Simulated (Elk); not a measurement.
**Spin–orbit splitting of 2p core levels**

Splitting between the 2p1/2 and 2p3/2 Kohn–Sham levels, from all-electron APW+lo calculations in Elk (PBE; core states from Dirac's equation on point nuclei, without Breit or QED terms; bands scalar-relativistic). Measured lines of atoms with open d or f shells also carry multiplet structure, which is not in these numbers.

Unmarked cells are as deposited in a crystallographic database; ‡ marks cells from a database of computed structures. A cell need not be the stable phase of its formula. Rows are drawn at random from a larger set of runs; runs whose band gap disagreed with a second all-electron program by over 0.15 eV were left out.

```
element   Z         crystal  splitting (eV)
     As  33    BAs (F-43m)‡           36.56
     Ba  56  BaSi₂ (P-3m1)‡           381.8
     Yb  70   YbSn₃ (Pm-3m)            1047
     Pb  82     Pb (Im-3m)‡            2190
```

(1) Estimate the splitting for Pt (Z = 78) in Pt (Fm-3m)‡.

Answers

(1) Between Yb and Pb the local power is ln(2190/1047) / ln(82/70) = 4.66, which gives 1734 eV. Computed: 1729 eV.

Timing: 5 timed runs behind this took 31 s to 2.2 min of wall time each (median 75 s), on one thread of Arm Neoverse N1 (where recorded). Some hosts were shared, so the times are rough.
